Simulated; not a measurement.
CH3OH on a (100) slab of GaN (P6_3mc (No. 186)), 6 planes, outer planes GaN (top) and GaN (bottom), its top face closed with Cl (H on the anions), its bottom face closed with H, 1 a cell of 33.3 Å², relaxed and still whole (its atoms last):

```
CELL_PARAMETERS angstrom
6.39313 0.00000 0.00000
0.00000 5.20857 0.00000
0.00000 0.00000 29.95229
ATOMIC_POSITIONS crystal
Ga 0.50000 0.00081 0.31596
Ga 0.00000 0.00081 0.31596
N 0.50000 0.62419 0.31596
N 0.00000 0.62419 0.31596
Ga 0.75000 0.50081 0.34677
Ga 0.25000 0.50081 0.34677
N 0.75000 0.12419 0.34677
N 0.25000 0.12419 0.34677
Ga 0.75000 0.00081 0.40839
Ga 0.25000 0.00081 0.40839
N 0.75000 0.62419 0.40839
N 0.25000 0.62419 0.40839
Ga 0.99991 0.49932 0.43937
Ga 0.49985 0.49892 0.43935
N 0.00013 0.12324 0.43967
N 0.50004 0.12268 0.44000
Ga 0.00004 0.99856 0.50109
Ga 0.50050 0.99779 0.50164
N 0.99963 0.62455 0.50083
N 0.49921 0.62393 0.50071
Ga 0.24986 0.50424 0.53210
Ga 0.74947 0.50445 0.53220
N 0.24970 0.12989 0.53055
N 0.75093 0.13058 0.53040
H 0.50002 0.09681 0.26593
H 0.00000 0.09690 0.26594
H 0.50000 0.55717 0.28382
H 0.99998 0.55720 0.28382
Cl 0.24391 0.64028 0.60110
Cl 0.73339 0.64351 0.60051
H 0.24290 0.06509 0.56313
H 0.75991 0.06910 0.56320
C 0.93100 0.09731 0.66814
O 0.99512 0.14627 0.62331
H 0.04949 0.16290 0.69229
H 0.91185 0.88925 0.67181
H 0.78038 0.19111 0.67572
H 0.02747 0.32936 0.62136
```

Level of theory: DFT PBE+D3(BJ), scalar-relativistic, plane waves, PAW. Settings: cutoff 420 eV, Γ-centred mesh 3×3×1 on the computed 38-atom cell, Gaussian smearing of 0.05 eV; no spin polarisation. A dipole correction removes the field between periodic images along c.

It binds with 0.41 eV a molecule against the clean slab and the free molecule (no zero-point or thermal terms); its shortest contact is H–Cl 2.21 Å. Take first-order desorption with no barrier to adsorption, no reaction on the face and an assumed prefactor of 10^13 s⁻¹.

Problem. How long does a molecule stay at 300 K?

Solution. τ = ν⁻¹·exp(E/k_BT) with k_BT = 0.0259 eV: E/k_BT = 15.9, so τ ≈ 8×10^-7 s. At about one hit a site a second (10⁻⁶ mbar) the coverage is near τ × 1 s⁻¹, so a layer needs roughly 1×10^0 mbar.

Problem. Where does its peak lie in a desorption experiment heated at 2 K/s?

Solution. The peak obeys E/(k_B·T_p²) = (ν/β)·exp(−E/k_BT_p). Solving gives T_p ≈ 154 K (E/k_BT_p = 30.8). An error of 0.1 eV in E moves it by about 38 K, and larger molecules have larger prefactors, which lowers it.

Problem. Is this physisorption or chemisorption?

Solution. The tightest contact, H–Cl 2.21 Å, is 1.67 times the sum of covalent radii, and deformation and lateral interaction add up to +0.02 eV; about 0.02 e cross the plane between them. This is physisorption.

Wall-clock times, where recorded: PBE+D3(BJ) cell relaxation (4 atoms), 4.7 s on 8 threads; PBE+D3(BJ) single point (3 runs, 6 to 38 atoms), 4.5 to 34 s each on 4 threads; PBE+D3(BJ) relaxation (4 runs, 6 to 38 atoms), 30 s to 22 min each on 4 threads. They ran on various AMD EPYC, Arm Neoverse and Intel Xeon processors. Launch command of the longest: `dft run input.yaml --threads 4 --pin off --max-ram 10240MiB --backend cpu --events-out ev --progress --plain --runs-dir out`. This isn't a like-for-like benchmark. The hosts were shared, and the program was a development build.
